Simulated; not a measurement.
AlN: the effect of functional

The system is AlN.

```
Al N
1.0
     3.31212    0.00000    0.00000
    -1.65606    2.86838    0.00000
     0.00000    0.00000    4.18756
Al N
2 2
Direct
  0.66667 0.33333 0.25000
  0.33333 0.66667 0.75000
  0.66667 0.33333 0.75000
  0.33333 0.66667 0.25000
```

Measurements of this composition are mostly on another form, of space group No. 186.

Alike in all runs:

- Program: an electronic-structure code
- Task: band structure
- Potentials or basis: all-electron LAPW, scalar-relativistic
- Basis error allowed: 0.002 eV/atom
- k mesh: 9 × 9 × 7
- Occupations: fermi-dirac, width 0.05 eV
- Spin: no spin polarisation

```tsv
functional	cutoff	gap on the mesh (eV)	pressure (GPa)
LDA	339 eV (chosen from the basis error)	3.28	-8.6
PBEsol	338 eV (chosen from the basis error)	3.18	-3.5
r2SCAN	338 eV (chosen from the basis error)	?	?
```

Q: What does the run with functional r2SCAN give?

A: gap on the mesh 3.85 eV; pressure -4.9 GPa.

Runs at the PBE level aren't shown here.

Timing: 3 timed runs behind this (inputs of 4 atoms) needed 6.6 to 7.8 s of wall time each, on 2 threads of Intel Xeon Platinum 8488C (Sapphire Rapids). The hosts were shared, and the program was a development build.
